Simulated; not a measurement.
Set up this calculation, as the native input.

* Task: density of states
* Functional: PBE-PBEsol
* Potentials or basis: all-electron LAPW, scalar-relativistic
* Cutoff: 273 eV (chosen from the basis error)
* Basis error allowed: 0.001 eV/atom
* Occupations: fixed
* Spin: no spin polarisation

Crystal: HfS2.

```
Hf S
1.0
     3.53990    0.00000    0.00000
    -1.76995    3.06564    0.00000
     0.00000    0.00000    5.88957
Hf S
1 2
Direct
  0.00000 0.00000 0.00000
  0.33333 0.66667 0.23605
  0.66667 0.33333 0.76395
```

The cell is a database's computed one.

The cell isn't the ideal one: volume scaled by 0.92.

The input as run:

input.yaml

```yaml
crystal:
  lattice: { a: 3.53989671, b: 3.53989671, c: 5.88957239, alpha: 90.0, beta: 90.0, gamma: 120.0 }
  space_group: 164
  setting: { hermann_mauguin: P-3m1 }
  reduce_to_primitive: true
  atoms:
    - { symbol: Hf, position: [0.0, 0.0, 0.0] }
    - { symbol: S, position: [0.3333333333, 0.6666666667, 0.23604795] }
kpoints:
  mp_grid: { kspacing: 0.25 }
scf:
  occupations: { method: fixed }
hamiltonian:
  xc: { exchange: pbe, correlation: pbesol }
  pseudopotentials: { kind: all_electron, lapw: { basis_error: 0.001 } }
output:
  forces: true
  stress: true
  eigenvalues: true
  dos: { projected: false, de: 0.1, e_range: [-14, 6] }
```

Potentials or basis: all-electron LAPW, scalar-relativistic.

Command:

```console
$ dft run input.yaml --threads 2 --pin off --max-ram 6144MiB --backend cpu --events-out ev --progress --plain --runs-dir out
```

Results of the run:

```
Pressure               : 12.2 GPa
Largest force          : 1.411 eV/Å
Band gap on the k mesh : 1.09 eV, indirect (least direct gap 1.92 eV)
```

Caveat: spin-orbit coupling is left out, which moves the levels of the heavy elements.

Run time: 16 s on 2 threads of Arm Neoverse V1, on a shared host, peak memory 0.46 GiB.
